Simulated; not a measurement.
# CdPSe3: melt and quench

The task, for CdPSe3: make an amorphous cell by melting and quenching in short dynamics.

Program: an electronic-structure code. Level of theory: DFT PBEsol, scalar-relativistic, plane waves, PAW. These are calculated values, not measurements.

2 further runs of the same task are left out: 2 set aside as unsound or not needed.

## Step 1: The system as given

The cell holds 20 atoms (Cd4P4Se12): a = 7.861 Å, b = 8.015 Å, c = 8.389 Å, α = 89.82°, β = 90.15°, γ = 88.66°.

It is the last frame of an earlier stage of the same melt, run at 880 K.

Its coordinates follow in the input file.

## Step 2: Stage at 300 K

One k point, a Fermi-Dirac width of 0.050 eV and a fixed cell.

Contents of input.yaml:

```yaml
crystal:
  lattice:
    - [7.860404, 0.092889, -0.010648]
    - [0.092889, 8.014867, 0.012719]
    - [-0.010648, 0.012719, 8.388568]
  atoms:
    - { symbol: Cd, position: [0.3744178933, 0.0564920363, 0.7542451931] }
    - { symbol: Cd, position: [0.5420859993, 0.552683536, 0.7457220436] }
    - { symbol: Cd, position: [0.0250039932, 0.1947457461, 0.8701805] }
    - { symbol: Cd, position: [0.0481994677, 0.7360497508, 0.8933366736] }
    - { symbol: P, position: [0.0526670318, 0.0134919186, 0.1357862289] }
    - { symbol: P, position: [0.1847837188, 0.9062082024, 0.3562013909] }
    - { symbol: P, position: [0.0059783987, 0.546023698, 0.562277951] }
    - { symbol: P, position: [0.4867758944, 0.3038007445, 0.2875294942] }
    - { symbol: Se, position: [0.4528574731, 0.0314747857, 0.3794635442] }
    - { symbol: Se, position: [0.3007448872, 0.2907540278, 0.0939157457] }
    - { symbol: Se, position: [0.2465952902, 0.6709089633, 0.1764906233] }
    - { symbol: Se, position: [0.7709124435, 0.7102203987, 0.546719134] }
    - { symbol: Se, position: [0.7435518196, 0.9746882551, 0.8034029096] }
    - { symbol: Se, position: [0.2102780838, 0.7389009608, 0.6023148996] }
    - { symbol: Se, position: [0.8418053877, 0.4620181681, 0.9022072496] }
    - { symbol: Se, position: [0.8452648388, 0.1112287877, 0.4773166226] }
    - { symbol: Se, position: [0.9086563198, 0.558075108, 0.3197023125] }
    - { symbol: Se, position: [0.276619953, 0.3608609725, 0.7151081085] }
    - { symbol: Se, position: [0.4665887015, 0.8059947091, 0.9691944423] }
    - { symbol: Se, position: [0.7809868443, 0.9969836901, 0.1796827624] }
  symmetry: { detect: false }
basis:
  ecutwfc: 420
kpoints:
  mp_grid: { grid: [1, 1, 1], shift: [0.25, 0.25, 0.25] }
hamiltonian:
  xc: pbesol
scf:
  occupations: { method: fermi_dirac, width: 0.05 }
  lower_state_search: "off"
  convergence: { dr2_threshold: 1.0e-06 }
output:
  forces: true
  stress: true
md:
  timestep: 3.0
  n_steps: 200
  ensemble: nvt_langevin
  friction: 0.03
  temperature: 300.0
  initial_velocities: maxwell_boltzmann
  seed: 26917
```

Started as:

```console
dft run input.yaml --threads 2 --pin off --max-ram 5120MiB --backend cpu --events-out ev --progress --plain --runs-dir out
```

What it wrote, shortened:

```text
Warning: scf.convergence.dr2_threshold = 1e-6 eV is looser than this run's default, which is 1e-7 eV or tighter. The error in the forces grows as the threshold's square root, so leave the key out unless less accurate forces are enough
Warning: output.stress: scf.convergence.dr2_threshold = 1e-6 eV is looser than the 2e-9 eV advised for a printed stress (1e-10 eV for each atom of the cell: 20). What an SCF threshold leaves in a stress goes as its square root, and in the free energy as the threshold itself, and one [...]
Warning: RAYON_NUM_THREADS=2 ignored (pool sized by the plan → 2); use --threads N
[...]
Pseudopotentials: kind: paw
Pseudopotential: Cd, paw, valence charge 20, recommended cutoff 420 eV (normal), Cd.paw
Pseudopotential: P, paw, valence charge 5, recommended cutoff 420 eV (normal), P.paw
Pseudopotential: Se, paw, valence charge 16, recommended cutoff 420 eV (normal), Se.paw
Functional definition: PBEsol
[...]
Crystal: 20 atoms, lattice volume = 528.406 Å³
Basis set: ecut = 420 eV, 10317 PW (Γ), exchange–correlation on 108×108×120 points (8 copies of the dense FFT grid, shifted against one another)
Bands: 176, of which v1, the nominal top of the filled ones, is band 146 counted from 1 (145 counted from 0)
Symmetry: 1 space group operations
k-points: 1
[...]
SCF iter   1: F=—  HF=-100784.032445 eV  |F-HF|=—  |Δ(HF+E_count)|=         —  Δρ=6.60e-3  dr2=4.89e-1  ethr=1.77e-3  ⟨swp⟩=6.0  Hψ=637  notcnv=0  defer=9
[...]
md step     0: t =     0.00 fs  T =   285.0 K  F+E_penalty+E_count = -100783.93840788 eV  E_kin = 0.736782 eV  P_inst = -0.8963 GPa  (9 SCF iters)
[...]
md step     5: t =    15.00 fs  T =   316.6 K  F+E_penalty+E_count = -100784.20094194 eV  E_kin = 0.818501 eV  P_inst = -0.7756 GPa  (4 SCF iters)
[...]
md step    10: t =    30.00 fs  T =   481.8 K  F+E_penalty+E_count = -100784.50633634 eV  E_kin = 1.245526 eV  P_inst = -0.6766 GPa  (6 SCF iters)
[...]
md step    15: t =    45.00 fs  T =   454.1 K  F+E_penalty+E_count = -100784.71288507 eV  E_kin = 1.173820 eV  P_inst = -0.7752 GPa  (5 SCF iters)
[...]
md step    19: t =    57.00 fs  T =   349.8 K  F+E_penalty+E_count = -100784.85140945 eV  E_kin = 0.904221 eV  P_inst = -0.8545 GPa  (5 SCF iters)
md step    20: t =    60.00 fs  T =   332.6 K  F+E_penalty+E_count = -100784.89050521 eV  E_kin = 0.859764 eV  P_inst = -0.8605 GPa  (6 SCF iters)
```

## Step 3: The output, continued: Langevin dynamics at 300 K from the last frame before

Output, continued, shortened:

```text
md step    21: t =    63.00 fs  T =   325.3 K  F+E_penalty+E_count = -100784.92978721 eV  E_kin = 0.841091 eV  P_inst = -0.8519 GPa  (5 SCF iters)
[...]
md step    47: t =   141.00 fs  T =   383.0 K  F+E_penalty+E_count = -100785.56232510 eV  E_kin = 0.990011 eV  P_inst = -0.3412 GPa  (5 SCF iters)
[...]
md step    73: t =   219.00 fs  T =   331.9 K  F+E_penalty+E_count = -100785.99737950 eV  E_kin = 0.857971 eV  P_inst = -0.5789 GPa  (5 SCF iters)
[...]
md step    99: t =   297.00 fs  T =   351.5 K  F+E_penalty+E_count = -100785.97367546 eV  E_kin = 0.908650 eV  P_inst = -1.2658 GPa  (4 SCF iters)
[...]
md step   123: t =   369.00 fs  T =   328.1 K  F+E_penalty+E_count = -100786.25897950 eV  E_kin = 0.848119 eV  P_inst = 0.1739 GPa  (4 SCF iters)
md step   124: t =   372.00 fs  T =   274.0 K  F+E_penalty+E_count = -100786.29530429 eV  E_kin = 0.708365 eV  P_inst = 0.0615 GPa  (4 SCF iters)
```

## Step 4: The output, continued: Langevin dynamics at 300 K from the last frame before

Output, continued, shortened:

```text
md step   125: t =   375.00 fs  T =   270.1 K  F+E_penalty+E_count = -100786.31919368 eV  E_kin = 0.698348 eV  P_inst = -0.0323 GPa  (5 SCF iters)
[...]
md step   144: t =   432.00 fs  T =   358.5 K  F+E_penalty+E_count = -100786.46443123 eV  E_kin = 0.926678 eV  P_inst = -0.7273 GPa  (4 SCF iters)
[...]
md step   163: t =   489.00 fs  T =   322.1 K  F+E_penalty+E_count = -100786.69680714 eV  E_kin = 0.832718 eV  P_inst = -0.7582 GPa  (4 SCF iters)
[...]
md step   182: t =   546.00 fs  T =   349.6 K  F+E_penalty+E_count = -100787.16722503 eV  E_kin = 0.903832 eV  P_inst = -0.0739 GPa  (5 SCF iters)
[...]
md step   199: t =   597.00 fs  T =   300.1 K  F+E_penalty+E_count = -100787.11693362 eV  E_kin = 0.775724 eV  P_inst = -0.0945 GPa  (4 SCF iters)
[...]
SCF converged after 6 iterations
Free energy (F): -100787.127715 eV
[...]
E sigma→0 (E₀):  -100787.127591 eV
Entropy (-TS):   -0.000248 eV (-0.012 meV/atom)
Fermi energy:    7.551210 eV
[...]
--- Forces (eV/Å), atoms counted from 1 ---
  atom   1  Cd     0.15146938     0.03469373    -0.51460602
  atom   2  Cd     0.41128685     0.28107707     0.01187801
  atom   3  Cd    -0.31525260    -0.14992763    -0.25664436
  atom   4  Cd    -0.16000555    -0.10638290    -0.29752370
  atom   5  P      1.09137767     0.11551346     0.10642314
  atom   6  P      0.11317458    -0.39389834    -0.59003268
  atom   7  P     -0.46423075    -0.59048180    -0.92315307
  atom   8  P      0.01954739    -0.65776557    -1.01730128
[...]
--- Stress (GPa, compression-positive) ---
       -1.260557      -0.579141      -0.313428
       -0.579143       1.191790      -1.525743
       -0.313427      -1.525744      -0.627656
  P = ⅓ Tr σ = -0.2321 GPa (-2.321 kbar)
--- MD trajectory: 200 steps, t = 0.0 → 600.0 fs ---
  final state: T = 287.7 K   F+E_penalty+E_count = -100787.12771471 eV   E_kin = 0.743736 eV
```

It took 5 min on 2 threads of AMD EPYC 9R45 (Zen 5), shared host; peak memory 1 GiB.

## Step 5: Frames and traces

The trajectory, every 11 steps (energies from step 0); msd is the mean square displacement from the start, the centre of mass held:

```
time (fs)  T (K)  potential energy change (meV/atom)  pressure (GPa)  msd P (Å²)  msd Cd (Å²)  msd Se (Å²)
      0.0    285                                 0.0            -0.9       0.000        0.000        0.000
     33.0    482                               -30.9            -0.7       0.048        0.004        0.008
     66.0    327                               -51.8            -0.8       0.124        0.015        0.030
     99.0    333                               -78.9             0.1       0.109        0.026        0.049
    132.0    357                               -78.7             0.0       0.110        0.034        0.063
    165.0    469                               -80.5            -0.8       0.129        0.051        0.081
    198.0    457                               -98.1            -0.4       0.142        0.079        0.102
    231.0    338                              -104.6            -0.7       0.228        0.097        0.124
    264.0    383                              -107.1            -0.9       0.333        0.138        0.156
    297.0    351                              -101.8            -1.3       0.472        0.177        0.198
    330.0    316                              -111.9            -0.4       0.533        0.215        0.212
    363.0    309                              -111.9             0.3       0.500        0.212        0.219
    396.0    395                              -127.7            -0.6       0.479        0.216        0.220
    429.0    346                              -126.8            -0.8       0.461        0.233        0.227
    462.0    361                              -124.6            -0.3       0.457        0.280        0.248
    495.0    371                              -138.4            -0.7       0.446        0.311        0.274
    528.0    306                              -155.0            -0.2       0.404        0.365        0.293
    561.0    420                              -164.6             0.0       0.521        0.438        0.307
    594.0    288                              -158.7            -0.1       0.540        0.492        0.320
    600.0    288                              -159.5            -0.1       0.536        0.499        0.322
```

time (fs), T (K) and a bar:
```
      0.0        285 ########
     27.0        416 ###########################
     51.0        374 #####################
     78.0        352 #################
    105.0        434 #############################
    129.0        376 #####################
    156.0        390 #######################
    183.0        439 ##############################
    210.0        428 ############################
    234.0        369 ####################
    261.0        389 #######################
    288.0        356 ##################
    312.0        261 ####
    339.0        298 ##########
    366.0        349 #################
    390.0        337 ###############
    417.0        231 
    444.0        407 #########################
    471.0        438 ##############################
    495.0        371 ####################
    522.0        276 #######
    549.0        285 ########
    573.0        384 ######################
    600.0        288 ########
```

Bonds that form or break, judged by distance (formed within 1.15 times the sum of covalent radii and held on average over 12 fs, broken when stretched by half; pairs already stretched at the start don't count as bonds):

```
time (fs)     bond   event
    285.0  P5–Se10   forms
    306.0  P6–Se14  breaks
    480.0  P8–Se18   forms
```

Pair distribution over the second half of the run:

```
r (Å)  g Se–Se  g Cd–Se  g P–Se
 0.68     0.00     0.00    0.00
 0.84     0.00     0.00    0.00
 1.00     0.00     0.00    0.00
 1.16     0.00     0.00    0.00
 1.32     0.00     0.00    0.00
 1.48     0.00     0.00    0.00
 1.64     0.00     0.00    0.00
 1.80     0.00     0.00    0.00
 1.96     0.00     0.00    0.00
 2.12     0.00     0.00    1.21
 2.28     0.12     0.00    5.67
 2.44     1.18     0.49    2.28
 2.60     0.61     4.18    0.43
 2.76     0.30     3.66    0.23
 2.92     0.60     1.68    0.21
 3.08     1.18     1.29    0.95
 3.24     1.48     0.76    1.61
 3.40     1.35     0.40    1.39
 3.56     1.64     0.18    0.92
 3.72     1.27     0.56    1.04
 3.88     1.08     1.38    1.23
```

First peaks of g(r) (not always the tallest), and, where a minimum follows, the mean number of second-named atoms round a first-named one up to the next minimum:

```
 pair  peak (Å)  height  minimum (Å)  neighbours
Se–Se      2.44     1.2         2.68         0.5
Cd–Se      2.68     4.7         3.56         4.5
 P–Se      2.28     5.7         2.84         2.4
```

## Step 6: Positions and forces

Positions (Å) and forces (eV/Å):

```xyz
20
Lattice="7.860 0.093 -0.011 0.093 8.015 0.013 -0.011 0.013 8.389" Properties=species:S:1:pos:R:3:forces:R:3 pbc="T T T" time_fs=120.0 T=439 dE=-1.4905
Cd    3.205    0.514    6.422    0.385   -0.368    0.065
Cd    4.392    4.483    6.354   -0.087   -0.352    0.044
Cd    0.127    1.618    7.212   -0.042    0.486   -0.391
Cd    0.334    5.916    7.582   -0.664   -0.037    0.151
P     0.554    0.065    0.953   -0.413    0.494   -0.355
P     1.652    7.396    2.778   -1.914   -1.357   -0.356
P    -0.020    4.442    4.815    0.088   -0.609    0.644
P     3.494    2.247    2.745   -0.226    0.321   -0.353
Se    3.550    0.024    3.310    1.059    0.539   -0.070
Se    2.299    2.410    0.886    0.564   -0.251    0.953
Se    2.173    5.532    1.280    0.219    0.240    0.178
Se    5.980    5.765    4.388   -0.220    0.416    0.142
Se    6.159    7.957    6.768   -0.130   -0.646    0.086
Se    1.682    5.884    5.318    0.260    0.274   -0.064
Se    6.610    3.835    7.725   -0.068    0.398    0.153
Se    6.383    0.955    3.885    0.134    0.159    0.442
Se    7.109    4.532    2.658   -0.125    0.009   -0.906
Se    2.239    2.784    5.874    0.366   -0.163   -0.021
Se    3.909    6.491    8.063    0.037    0.228    0.558
Se    6.347    8.296    1.719    0.776    0.217   -0.900
20
Lattice="7.860 0.093 -0.011 0.093 8.015 0.013 -0.011 0.013 8.389" Properties=species:S:1:pos:R:3:forces:R:3 pbc="T T T" time_fs=240.0 T=380 dE=-2.1289
Cd    3.109    0.233    6.499    0.002    0.106   -0.295
Cd    4.516    4.347    6.254   -0.204    0.093    0.117
Cd    0.158    1.653    6.933   -0.434    0.006   -0.485
Cd    0.143    5.976    7.619    0.065   -0.395   -0.055
P     0.477    0.467    0.903    0.968   -0.155    0.007
P     1.213    7.182    2.610    0.005    0.481    0.353
P     0.086    4.236    4.775   -0.558    0.105    0.003
P     3.394    2.159    2.964   -0.129    0.447   -0.295
Se    3.202   -0.004    3.280    0.185   -0.513    0.140
Se    2.287    2.477    1.042   -0.187   -0.373    0.648
Se    2.176    5.584    1.281   -0.326   -0.340   -0.667
Se    6.143    5.799    4.423    0.443   -0.638   -0.260
Se    6.032    7.759    6.718    0.637    0.015   -0.278
Se    1.732    5.782    5.355   -0.089   -0.005   -0.046
Se    6.617    3.725    7.753   -0.114    0.423    0.229
Se    6.251    0.656    4.130    0.066    0.188   -0.618
Se    7.198    4.372    2.571   -0.081    0.419    0.448
Se    2.396    2.603    5.944    0.356    0.111   -0.155
Se    3.991    6.503    8.191   -0.035   -0.290    0.373
Se    6.360    8.701    1.462   -0.568    0.315    0.836
20
Lattice="7.860 0.093 -0.011 0.093 8.015 0.013 -0.011 0.013 8.389" Properties=species:S:1:pos:R:3:forces:R:3 pbc="T T T" time_fs=360.0 T=275 dE=-2.2276
Cd    3.112    0.149    6.320    0.242   -0.577    0.194
Cd    4.601    4.339    6.231   -0.374    0.120    0.238
Cd    0.105    1.695    6.660   -0.692    0.113   -0.166
Cd    0.016    6.041    7.542    0.032   -0.575    0.170
P     0.796    0.603    0.797   -1.070   -0.496    0.100
P     1.112    7.260    2.474    0.378   -0.541    0.514
P    -0.188    4.405    4.847    1.063   -0.489    1.167
P     3.318    2.120    3.159    0.062   -0.584    0.470
Se    3.137   -0.125    3.184    0.697    0.051    0.256
Se    2.120    2.339    1.298    0.034    1.269   -0.240
Se    1.936    5.518    1.135    0.179    0.263   -0.085
Se    5.968    5.844    4.281   -0.124    0.044    0.015
Se    6.138    7.849    6.670   -0.085    0.068    0.025
Se    1.716    5.723    5.518   -0.367    0.218   -0.389
Se    6.617    3.736    7.754   -0.107   -0.020    0.424
Se    6.285    0.585    3.877    0.301    0.941   -0.345
Se    7.246    4.345    2.707   -0.170   -0.123   -1.288
Se    2.450    2.591    5.963    0.275   -0.031   -0.362
Se    3.920    6.384    8.299   -0.361    0.251   -0.285
Se    6.544    8.875    1.490    0.088    0.098   -0.414
20
Lattice="7.860 0.093 -0.011 0.093 8.015 0.013 -0.011 0.013 8.389" Properties=species:S:1:pos:R:3:forces:R:3 pbc="T T T" time_fs=480.0 T=265 dE=-2.7479
Cd    3.300    0.038    6.467    0.124    0.281   -0.426
Cd    4.321    4.295    6.170    0.648    0.340    0.345
Cd   -0.049    1.746    6.529   -0.415    0.361   -0.040
Cd    0.034    5.901    7.645   -0.145   -0.056   -0.053
P     0.638    0.308    0.887   -0.051    0.547    0.209
P     1.217    7.246    2.779    0.303   -0.041   -0.244
P     0.049    4.230    4.865   -1.052   -0.313   -0.084
P     3.190    2.098    3.395    0.680    0.512   -0.024
Se    3.368   -0.091    3.133   -0.194   -0.369    0.015
Se    2.009    2.560    1.552   -0.963   -0.712    0.085
Se    1.998    5.479    1.290   -0.410    0.409   -0.017
Se    6.055    5.648    4.251    0.429   -0.745    0.003
Se    6.245    7.859    6.528   -0.198   -0.344    0.317
Se    1.665    5.660    5.435    0.403    0.661    0.009
Se    6.614    3.706    7.912   -0.600    0.201   -0.152
Se    6.338    0.674    3.846    0.178   -0.132   -0.409
Se    7.373    4.070    2.653    0.120    0.548   -0.048
Se    2.405    2.412    5.772    0.041   -0.700    0.087
Se    3.779    6.370    8.334    0.715   -0.346    0.121
Se    6.459    8.867    1.380    0.388   -0.104    0.306
20
Lattice="7.860 0.093 -0.011 0.093 8.015 0.013 -0.011 0.013 8.389" Properties=species:S:1:pos:R:3:forces:R:3 pbc="T T T" time_fs=600.0 T=288 dE=-3.1893
Cd    3.327    0.028    6.481    0.151    0.035   -0.515
Cd    4.244    4.320    6.334    0.411    0.281    0.012
Cd   -0.251    1.921    6.311   -0.315   -0.150   -0.257
Cd    0.006    5.893    7.803   -0.160   -0.106   -0.298
P     0.750    0.599    0.949    1.091    0.116    0.106
P     1.382    7.342    2.747    0.113   -0.394   -0.590
P     0.055    4.332    4.950   -0.464   -0.590   -0.923
P     3.466    2.130    3.546    0.020   -0.658   -1.017
Se    3.533   -0.187    3.158   -0.135    0.781   -0.028
Se    2.013    2.568    1.710   -0.310   -0.562    0.490
Se    1.958    5.559    1.172    0.388    0.775    0.257
Se    6.121    5.636    4.344   -0.262   -0.286   -0.121
Se    6.301    7.657    6.510    0.063    0.055    0.229
Se    1.675    5.752    5.371    0.548    0.354    0.362
Se    6.433    3.721    7.861   -0.201   -0.042    0.265
Se    6.575    0.712    3.882    0.129   -0.076    0.493
Se    7.468    4.183    2.651   -0.050    0.307    0.532
Se    2.559    2.249    5.687   -0.528    0.525    0.196
Se    3.992    6.391    8.171   -0.064   -0.722    1.038
Se    6.621    8.945    1.539   -0.424    0.358   -0.232
```

## Step 7: The stages side by side

Means over the second half of each stage, earlier sessions' stages included (the first, hottest stages at a lower cutoff are left out); the pressure holds its kinetic part:

```
thermostat (K)  duration (fs)  mean T (K)  mean P (GPa)  mean potential energy over the last stage (meV/atom)  largest msd at the end (Å²)  wall time
          2200            486        2301           2.5                                                   223                         2.42    5.3 min
          1580            372        1579           0.1                                                   177                         0.56    3.6 min
           880            456         936           0.1                                                   114                         0.47    4.1 min
           300            600         327          -0.4                                                     0                         0.52      5 min
```

## Step 8: Summary of results

| quantity | value |
| --- | --- |
| 300 K: length | 200 steps of 3 fs |
| 300 K: temperature, first and last step | 285 and 288 K |
| 300 K: temperature, second half | mean 327 K, from 231 to 438 K |

Against a set 300 K the second half averages 327 K with a spread of 51 K (in equilibrium 20 atoms would scatter by about 55 K, over a far longer run). The set temperature drops by 1900 K in 1428 fs, about 1×10^15 K/s: far faster than any laboratory quench, and in so small a cell the end may be disordered or ordered by chance. Averages from a run of 600 fs with 20 atoms are rough.
